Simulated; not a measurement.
## NbRu3 under changes of volume

One of the cells (14.661 Å³/atom); the others are scaled copies at fixed shape and fractional positions:

```
Ru Nb
1.0
     3.88511    0.00000    0.00000
     0.00000    3.88511    0.00000
     0.00000    0.00000    3.88511
Ru Nb
3 1
Direct
  0.50000 0.00000 0.50000
  0.50000 0.50000 0.00000
  0.00000 0.50000 0.50000
  0.00000 0.00000 0.00000
```

The cell comes from a database or a generator and needn't be the stable form of this composition.

```yaml
Program: an electronic-structure code
Functional: PBEsol
Potentials_or_basis: built-in PAW
Cutoff: "420 eV (not typed: the program's choice for these potentials)"
k_mesh: 7 × 7 × 7
Occupations: fermi-dirac, width 0.05 eV
Spin: no spin polarisation
```

```csv
volume (Å³/atom),energy over the lowest point (meV/atom),pressure (GPa)
13.781,?,?
14.074,2.23,4.4
14.367,0.00,-1.8
14.661,8.51,-7.3
14.954,26.60,-12.3
15.247,53.25,-16.7
15.540,87.51,-20.6
```

**Question.** What does the run at 13.781 Å³/atom give?

**Answer.** Energy over the lowest point 16.46 meV/atom; pressure 11.3 GPa.

Worked out: A Birch-Murnaghan fit of order 3 (a polynomial in V^(-2/3)) to the other rows has its minimum at 14.28 Å³/atom with B0 = V·E''(V) = 295 GPa and B' = 4.5. It gives 16.49 meV/atom at 13.781 Å³/atom, against the run's 16.46, and -dE/dV = 11.3 GPa, against 11.3.

Energies are extrapolated to zero smearing.

Caveats: the PAW data sets come from PBE, with cores solved anew for the run's functional, which leaves a small shift of forces and pressure.

Time and hardware: 7 timed runs behind this (PBEsol single point; inputs of 4 atoms) needed 1.5 to 2.1 s of wall time each (median 1.6 s), on one thread of Intel Xeon at 2.3 GHz. Launch command: `dft run input.yaml --threads 1 --pin off --max-ram 3584MiB --backend cpu --events-out ev --progress --plain --runs-dir out`. The hosts were shared, so the times are rough. The program was a development build.
